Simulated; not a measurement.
Crystal: NbRh.

```xyz
2
Lattice="2.8420 0.0000 0.0000 0.0000 2.8420 0.0000 0.0000 0.0000 3.8090" Properties=species:S:1:pos:R:3 pbc="T T T"
Rh    1.4210    1.4210    1.9045
Nb    0.0000    0.0000    0.0000
```

Base run:

- Program: an electronic-structure code
- Functional: PBEsol
- Potentials or basis: all-electron LAPW, scalar-relativistic
- Cutoff: 247 eV
- Density cutoff: 988 eV
- Basis error allowed: 0.001 eV/atom
- k mesh: 9 × 9 × 7
- Occupations: fermi-dirac, width 0.05 eV
- Spin: no spin polarisation

Its results: pressure -1.0 GPa.

Task: The run is repeated on the same cell with these changes: k mesh from 9 × 9 × 7 to 7 × 7 × 5. What comes out?

Result: Pressure -0.5 GPa.

Caveats: the k mesh is thin for a metal, which can move the energy by tens of meV per atom (some runs).

Not every run made on this cell is shown here.

Run times: of two timed runs behind this (PBEsol band structure; inputs of 2 atoms), the shorter needed 12 s of wall time and the longer 43 s, on one thread of Arm Neoverse N1 or Intel Xeon 6975P-C (Granite Rapids). The hosts were shared, and the program was a development build.
